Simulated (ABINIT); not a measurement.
# TiPd (Pm-3m) in ABINIT: notebook

The runs below take TiPd through equation of state, band structure, with LDA-PZ, WC, HCTH407.

Program: ABINIT 10.8.3 (patched build). These are calculated values, not measurements. Logs are shortened: lines on timing, memory, paths and dates and some standing lists are left out, and cuts for length are marked. The log counts tension as positive stress, the text compression.

## 1. The crystal as given

It takes space group Pm-3m (No. 221, cubic). Conventional cell: a = 3.180 Å, b = 3.180 Å, c = 3.180 Å, α = 90.00°, β = 90.00°, γ = 90.00°. Pd (site symmetry m-3m) is surrounded by 8 Ti at 2.75 Å. Ti (site symmetry m-3m) has 8 Pd at 2.75 Å as nearest neighbours.

## 2. Equation of state, LDA-PZ

Contents of run.abi:

```
# Datasets: one volume each
ndtset 7
getwfk -1
scalecart1 3*0.9795861087
scalecart2 3*0.9864848297
scalecart3 3*0.9932883884
scalecart4 3*1.0000000000
scalecart5 3*1.0066227096
scalecart6 3*1.0131594038
scalecart7 3*1.0196128224

# Pseudopotentials
pp_dirpath "./"
pseudos "Pd.LDA_PW-JTH.xml, Ti.LDA_PW-JTH.xml"

# Structure
acell 3*1.0 Angstrom
rprim
     3.1800000000     0.0000000000     0.0000000000
     0.0000000000     3.1800000000     0.0000000000
     0.0000000000     0.0000000000     3.1800000000
ntypat 2
znucl 46 22
natom 2
typat 1 2
xred
     0.0000000000     0.0000000000     0.0000000000
     0.5000000000     0.5000000000     0.5000000000

# Plane-wave basis
ecut 23.0
pawecutdg 45.0

# k points
kptopt 1
ngkpt 8 8 8
nshiftk 1
shiftk 0.0 0.0 0.0

# Exchange and correlation
ixc 2

# Bands and occupations
nband 19
occopt 3
tsmear 0.05 eV

# SCF cycle
nstep 100
tolvrs 1.0e-9

# Output
iomode 3
prtwf 1
prtden 0
prteig 0
prtebands 0
enunit 1
```

Potentials or basis: JTH PAW LDA v2.0.

On the command line:

```console
$ abinit run.abi > log 2>&1
```

run.abo:

```text
.Version 10.8.3 of ABINIT
 DATASET    1 : space group Pm -3 m (#221); Bravais cP (primitive cubic)
================================================================================
 Values of the parameters that define the memory need for DATASET  1.
     intxc =       0    ionmov =       0      iscf =      17    lmnmax =      18
     lnmax =       6     mgfft =      27  mpssoang =       3    mqgrid =    3001
     natom =       2  nloc_mem =       2    nspden =       1   nspinor =       1
    nsppol =       1      nsym =      48    n1xccc =       1    ntypat =       2
    occopt =       3   xclevel =       1
       mpw =        1090          nfft =       19683          nkpt =          35
 PAW method is used; the additional fine FFT grid is defined by:
   mgfftf=        36    nfftf =     46656
================================================================================
================================================================================
[... 71 lines left out ...]
 DATASET    7 : space group Pm -3 m (#221); Bravais cP (primitive cubic)
================================================================================
 Values of the parameters that define the memory need for DATASET  7.
     intxc =       0    ionmov =       0      iscf =      17    lmnmax =      18
     lnmax =       6     mgfft =      30  mpssoang =       3    mqgrid =    3001
     natom =       2  nloc_mem =       2    nspden =       1   nspinor =       1
    nsppol =       1      nsym =      48    n1xccc =       1    ntypat =       2
    occopt =       3   xclevel =       1
       mpw =        1231          nfft =       27000          nkpt =          35
 PAW method is used; the additional fine FFT grid is defined by:
   mgfftf=        40    nfftf =     64000
================================================================================
================================================================================

--------------------------------------------------------------------------------
------------- Echo of variables that govern the present computation ------------
--------------------------------------------------------------------------------
 -outvars: echo values of preprocessed input variables --------
            acell      1.8897261259E+00  1.8897261259E+00  1.8897261259E+00 Bohr
              amu      1.06420000E+02  4.78800000E+01
             ecut      2.30000000E+01 Hartree
           enunit           1
           getwfk          -1
              ixc           2
           jdtset        1    2    3    4    5    6    7
         kptrlatt        8    0    0      0    8    0      0    0    8
          kptrlen1     4.70932423E+01
          kptrlen2     4.74248958E+01
          kptrlen3     4.77519744E+01
          kptrlen4     4.80746326E+01
          kptrlen5     4.83930170E+01
          kptrlen6     4.87072661E+01
          kptrlen7     4.90175119E+01
            natom           2
            nband          19
           ndtset           7
            ngfft1         27      27      27
            ngfft2         27      27      27
            ngfft3         27      27      27
            ngfft4         27      27      27
            ngfft5         30      30      30
            ngfft6         30      30      30
            ngfft7         30      30      30
          ngfftdg1         36      36      36
          ngfftdg2         36      36      36
          ngfftdg3         40      40      40
          ngfftdg4         40      40      40
          ngfftdg5         40      40      40
          ngfftdg6         40      40      40
          ngfftdg7         40      40      40
             nkpt          35
            nstep         100
             nsym          48
           ntypat           2
           occopt           3
        pawecutdg      4.50000000E+01 Hartree
           prtden           0
        prtebands           0
           prteig           0
            rprim1     3.1150838257E+00  0.0000000000E+00  0.0000000000E+00
                       0.0000000000E+00  3.1150838257E+00  0.0000000000E+00
                       0.0000000000E+00  0.0000000000E+00  3.1150838257E+00
            rprim2     3.1370217584E+00  0.0000000000E+00  0.0000000000E+00
                       0.0000000000E+00  3.1370217584E+00  0.0000000000E+00
                       0.0000000000E+00  0.0000000000E+00  3.1370217584E+00
            rprim3     3.1586570751E+00  0.0000000000E+00  0.0000000000E+00
                       0.0000000000E+00  3.1586570751E+00  0.0000000000E+00
                       0.0000000000E+00  0.0000000000E+00  3.1586570751E+00
            rprim4     3.1800000000E+00  0.0000000000E+00  0.0000000000E+00
                       0.0000000000E+00  3.1800000000E+00  0.0000000000E+00
                       0.0000000000E+00  0.0000000000E+00  3.1800000000E+00
            rprim5     3.2010602165E+00  0.0000000000E+00  0.0000000000E+00
                       0.0000000000E+00  3.2010602165E+00  0.0000000000E+00
                       0.0000000000E+00  0.0000000000E+00  3.2010602165E+00
            rprim6     3.2218469041E+00  0.0000000000E+00  0.0000000000E+00
                       0.0000000000E+00  3.2218469041E+00  0.0000000000E+00
                       0.0000000000E+00  0.0000000000E+00  3.2218469041E+00
            rprim7     3.2423687752E+00  0.0000000000E+00  0.0000000000E+00
                       0.0000000000E+00  3.2423687752E+00  0.0000000000E+00
                       0.0000000000E+00  0.0000000000E+00  3.2423687752E+00
          spgroup         221
           tolvrs      1.00000000E-09
           tsmear      1.83746611E-03 Hartree
            typat      1  2
           useylm           1
           xangst1     0.0000000000E+00  0.0000000000E+00  0.0000000000E+00
                       1.5575419128E+00  1.5575419128E+00  1.5575419128E+00
           xangst2     0.0000000000E+00  0.0000000000E+00  0.0000000000E+00
                       1.5685108792E+00  1.5685108792E+00  1.5685108792E+00
           xangst3     0.0000000000E+00  0.0000000000E+00  0.0000000000E+00
                       1.5793285376E+00  1.5793285376E+00  1.5793285376E+00
           xangst4     0.0000000000E+00  0.0000000000E+00  0.0000000000E+00
                       1.5900000000E+00  1.5900000000E+00  1.5900000000E+00
           xangst5     0.0000000000E+00  0.0000000000E+00  0.0000000000E+00
                       1.6005301083E+00  1.6005301083E+00  1.6005301083E+00
           xangst6     0.0000000000E+00  0.0000000000E+00  0.0000000000E+00
                       1.6109234520E+00  1.6109234520E+00  1.6109234520E+00
           xangst7     0.0000000000E+00  0.0000000000E+00  0.0000000000E+00
                       1.6211843876E+00  1.6211843876E+00  1.6211843876E+00
            xcart1     0.0000000000E+00  0.0000000000E+00  0.0000000000E+00
                       2.9433276449E+00  2.9433276449E+00  2.9433276449E+00
            xcart2     0.0000000000E+00  0.0000000000E+00  0.0000000000E+00
                       2.9640559872E+00  2.9640559872E+00  2.9640559872E+00
            xcart3     0.0000000000E+00  0.0000000000E+00  0.0000000000E+00
                       2.9844983988E+00  2.9844983988E+00  2.9844983988E+00
            xcart4     0.0000000000E+00  0.0000000000E+00  0.0000000000E+00
                       3.0046645402E+00  3.0046645402E+00  3.0046645402E+00
            xcart5     0.0000000000E+00  0.0000000000E+00  0.0000000000E+00
                       3.0245635609E+00  3.0245635609E+00  3.0245635609E+00
            xcart6     0.0000000000E+00  0.0000000000E+00  0.0000000000E+00
                       3.0442041342E+00  3.0442041342E+00  3.0442041342E+00
            xcart7     0.0000000000E+00  0.0000000000E+00  0.0000000000E+00
                       3.0635944922E+00  3.0635944922E+00  3.0635944922E+00
             xred      0.0000000000E+00  0.0000000000E+00  0.0000000000E+00
                       5.0000000000E-01  5.0000000000E-01  5.0000000000E-01
            znucl       46.00000   22.00000

================================================================================

 chkinp: Checking input parameters for consistency, jdtset=   1.

 chkinp: Checking input parameters for consistency, jdtset=   2.
[... 40 lines left out ...]
 getcut: wavevector=  0.0000  0.0000  0.0000  ngfft=  36  36  36
         ecut(hartree)=     45.000   => boxcut(ratio)=   2.02517

--- Pseudopotential description ------------------------------------------------
- pspini: atom type   1  psp file is ./Pd.LDA_PW-JTH.xml
 Pseudopotential format is: paw10
 basis_size (lnmax)=  6 (lmn_size= 18), orbitals=   0   0   1   1   2   2
 Spheres core radius: rc_sph= 2.51164926
 Shapefunction is SIN type: shapef(r)=[sin(pi*r/rshp)/(pi*r/rshp)]**2
 Radius for shape functions =  2.51164926
 Compensation charge density is not taken into account in XC energy/potential

- pspini: atom type   2  psp file is ./Ti.LDA_PW-JTH.xml
 Pseudopotential format is: paw10
 basis_size (lnmax)=  6 (lmn_size= 18), orbitals=   0   0   1   1   2   2
 Spheres core radius: rc_sph= 2.30802695
 Shapefunction is BESSEL type: shapef(r,l)=aa(1,l)*jl(q(1,l)*r)+aa(2,l)*jl(q(2,l)*r)
 Radius for shape functions =  2.01037111
 Compensation charge density is not taken into account in XC energy/potential

   2.08991661E+03                                ecore*ucvol(ha*bohr**3)
--------------------------------------------------------------------------------

[... 1411 lines left out ...]
-Cartesian components of stress tensor (GPa)         [Pressure= -1.7762E+01 GPa]
- sigma(1 1)=  1.77624475E+01  sigma(3 2)=  0.00000000E+00
- sigma(2 2)=  1.77624475E+01  sigma(3 1)=  0.00000000E+00
- sigma(3 3)=  1.77624475E+01  sigma(2 1)=  0.00000000E+00

== END DATASET(S) ==============================================================
================================================================================

 -outvars: echo values of variables after computation  --------
            acell      1.8897261259E+00  1.8897261259E+00  1.8897261259E+00 Bohr
           etotal1    -1.8783314531E+02
           etotal2    -1.8783263114E+02
           etotal3    -1.8783162274E+02
           etotal4    -1.8783019385E+02
           etotal5    -1.8782837708E+02
           etotal6    -1.8782621501E+02
           etotal7    -1.8782374584E+02
            fcart1    -0.0000000000E+00 -0.0000000000E+00 -0.0000000000E+00
                      -0.0000000000E+00 -0.0000000000E+00 -0.0000000000E+00
            fcart2    -0.0000000000E+00 -0.0000000000E+00 -0.0000000000E+00
                      -0.0000000000E+00 -0.0000000000E+00 -0.0000000000E+00
            fcart3    -0.0000000000E+00 -0.0000000000E+00 -0.0000000000E+00
                      -0.0000000000E+00 -0.0000000000E+00 -0.0000000000E+00
            fcart4    -0.0000000000E+00 -0.0000000000E+00 -0.0000000000E+00
                      -0.0000000000E+00 -0.0000000000E+00 -0.0000000000E+00
            fcart5    -0.0000000000E+00 -0.0000000000E+00 -0.0000000000E+00
                      -0.0000000000E+00 -0.0000000000E+00 -0.0000000000E+00
[... 38 lines left out ...]
                       0.0000000000E+00  0.0000000000E+00  0.0000000000E+00
           xangst1     0.0000000000E+00  0.0000000000E+00  0.0000000000E+00
                       1.5575419128E+00  1.5575419128E+00  1.5575419128E+00
           xangst2     0.0000000000E+00  0.0000000000E+00  0.0000000000E+00
                       1.5685108792E+00  1.5685108792E+00  1.5685108792E+00
           xangst3     0.0000000000E+00  0.0000000000E+00  0.0000000000E+00
                       1.5793285376E+00  1.5793285376E+00  1.5793285376E+00
           xangst4     0.0000000000E+00  0.0000000000E+00  0.0000000000E+00
                       1.5900000000E+00  1.5900000000E+00  1.5900000000E+00
           xangst5     0.0000000000E+00  0.0000000000E+00  0.0000000000E+00
                       1.6005301083E+00  1.6005301083E+00  1.6005301083E+00
           xangst6     0.0000000000E+00  0.0000000000E+00  0.0000000000E+00
                       1.6109234520E+00  1.6109234520E+00  1.6109234520E+00
           xangst7     0.0000000000E+00  0.0000000000E+00  0.0000000000E+00
                       1.6211843876E+00  1.6211843876E+00  1.6211843876E+00
             xred      0.0000000000E+00  0.0000000000E+00  0.0000000000E+00
                       5.0000000000E-01  5.0000000000E-01  5.0000000000E-01
 Calculation completed.
```

Run time: 6.2 min. Hardware: 1 thread of Arm Neoverse V1, shared host; peak memory 0.15 GiB.

What came out:

```
Equilibrium volume : 14.96 Å³/atom (rough: see the caveat)
Bulk modulus       : 180 GPa (rough)
```

Energy against volume, from the lowest point:
```
volume (Å³/atom)  energy (meV/atom)
          15.114               0.00
          15.436               7.00
          15.757              20.72
          16.079              40.16
          16.400              64.88
          16.722              94.29
          17.043             127.89
```

Caveat: pressures at fixed basis lie under the slope of the energies; the minimum lies near or beyond the end of the volumes run.

## 3. Equation of state, WC

Changes to run.abi since step 2:

```diff
@@ -1,2 +1 @@
-# Datasets: one volume each
 ndtset 7
@@ -11,7 +10,5 @@
 
-# Pseudopotentials
 pp_dirpath "./"
-pseudos "Pd.LDA_PW-JTH.xml, Ti.LDA_PW-JTH.xml"
+pseudos "Pd.GGA_PBE-JTH.xml, Ti.GGA_PBE-JTH.xml"
 
-# Structure
 acell 3*1.0 Angstrom
@@ -29,7 +26,5 @@
 
-# Plane-wave basis
-ecut 23.0
-pawecutdg 45.0
+ecut 22.0
+pawecutdg 44.0
 
-# k points
 kptopt 1
@@ -39,6 +34,4 @@
 
-# Exchange and correlation
-ixc 2
+ixc 23
 
-# Bands and occupations
 nband 19
@@ -47,3 +40,2 @@
 
-# SCF cycle
 nstep 100
@@ -51,3 +43,2 @@
 
-# Output
 iomode 3
```

Potentials or basis: JTH PAW PBE v2.0.

On the command line:

```console
$ abinit run.abi > log 2>&1
```

Run time: 6.7 min. Hardware: 1 thread of Arm Neoverse V1, shared host; peak memory 0.16 GiB.

The run converged. Its results:

```yaml
Equilibrium_volume: 15.47 Å³/atom
Bulk_modulus: 166 GPa
Pressure_derivative_of_the_bulk_modulus: "4.3 (rough: it moves with the points fitted)"
```

Energy against volume, from the lowest point:
```csv
volume (Å³/atom),energy (meV/atom)
15.114,4.55
15.436,0.00
15.757,2.62
16.079,11.59
16.400,25.93
16.722,45.52
17.043,69.66
```

Caveat: pressures at fixed basis lie under the slope of the energies; the PAW data sets were made with another functional, which shifts forces and pressure a little.

## 4. Band structure, HCTH407

Contents of run.abi:

```
# Datasets: ground state, then fixed potential
ndtset 2

# Pseudopotentials
pp_dirpath "./"
pseudos "Pd.GGA_PBE-JTH.xml, Ti.GGA_PBE-JTH.xml"

# Structure
acell 6.0093290763 6.0093290763 6.0093290763
rprim
     1.0000000000     0.0000000000     0.0000000000
     0.0000000000     1.0000000000     0.0000000000
     0.0000000000     0.0000000000     1.0000000000
ntypat 2
znucl 46 22
natom 2
typat 1 2
xred
     0.0000000000     0.0000000000     0.0000000000
     0.5000000000     0.5000000000     0.5000000000

# Plane-wave basis
ecut 22.0
pawecutdg 44.0

# Exchange and correlation
ixc 27

# Bands and occupations
occopt 3
tsmear 0.00183747

# SCF cycle
nstep 100

# Output
iomode 3
prtwf 0
prteig 0
prtebands 0
enunit 1
prtden1 1

# Dataset 1
kptopt1 1
ngkpt1 8 8 8
nshiftk1 1
shiftk1 0.0 0.0 0.0
nband1 19
tolvrs1 1.0e-9

# Dataset 2: bands along G-X-M-G-R-X
iscf2 -2
getden2 1
nband2 25
nbdbuf2 4
tolwfr2 1.0e-11
kptopt2 -5
ndivsm2 8
prteig2 1
kptbounds2
     0.0000000000     0.0000000000     0.0000000000
     0.0000000000     0.5000000000     0.0000000000
     0.5000000000     0.5000000000     0.0000000000
     0.0000000000     0.0000000000     0.0000000000
     0.5000000000     0.5000000000     0.5000000000
     0.0000000000     0.5000000000     0.0000000000
```

On the command line:

```console
$ abinit run.abi > log 2>&1
```

It took 1.7 min on 1 thread of Arm Neoverse V1, shared host; peak memory 0.12 GiB.

The run converged. Its results:

| Property | Result |
| --- | --- |
| Free energy | -5122.0057 eV |
| Pressure | -0.8 GPa |
| Band gap on the k mesh | none (metal or under the smearing width) |
| Valence electrons inside the program's atomic spheres | Pd 17.01; Ti 10.08 |

Levels at the corners of the path, in eV from the Fermi level:
```
point  band 12  band 13  band 14  band 15  band 16  band 17  band 18  band 19
    Γ    -2.97    -2.97    -2.97     0.35     0.35     2.10     2.10     2.10
    X    -3.28    -3.28    -2.62    -0.92    -0.49     0.48     0.48     1.57
    M    -3.85    -1.98    -0.63     0.58     0.58     0.79     2.10     2.10
    Γ    -2.97    -2.97    -2.97     0.35     0.35     2.10     2.10     2.10
    R    -1.93    -1.93    -1.47    -1.47    -1.47     2.31     2.31     7.29
    X    -3.28    -3.28    -2.62    -0.92    -0.49     0.48     0.48     1.57
```

Caveat: the PAW data sets were made with another functional, which shifts forces and pressure a little.
